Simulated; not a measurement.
Bi: the effect of functional

Bi:

```xyz
2
Lattice="2.2675 1.3091 3.9380 -2.2675 1.3091 3.9380 0.0000 -2.6183 3.9380" Properties=species:S:1:pos:R:3 pbc="T T T"
Bi    0.0000    0.0000    9.0495
Bi    0.0000    0.0000    2.7645
```

Alike in all runs:

| Property | Result |
| --- | --- |
| Program | unnamed code |
| Task | band structure |
| Potentials or basis | all-electron LAPW, scalar-relativistic |
| Cutoff | 214 eV (chosen from the basis error) |
| Basis error allowed | 0.001 eV/atom |
| k mesh | 7 × 7 × 7 |
| Occupations | fermi-dirac, width 0.05 eV |
| Spin | no spin polarisation |

```csv
functional,pressure (GPa),largest force (eV/Å)
PBE,?,?
LDA,-1.6,0.05
PBEsol,-0.3,0.13
r2SCAN,1.2,0.02
```

Problem. What does the run with functional PBE give?

Solution. Pressure 2.1 GPa; largest force 0.20 eV/Å.

Cost: 4 timed runs behind this (inputs of 2 atoms) took 51 to 59 s of wall time each, on one thread of Intel Xeon at 2.5 GHz (Skylake/Cascade Lake). The hosts were shared with other jobs. The program was a development build.
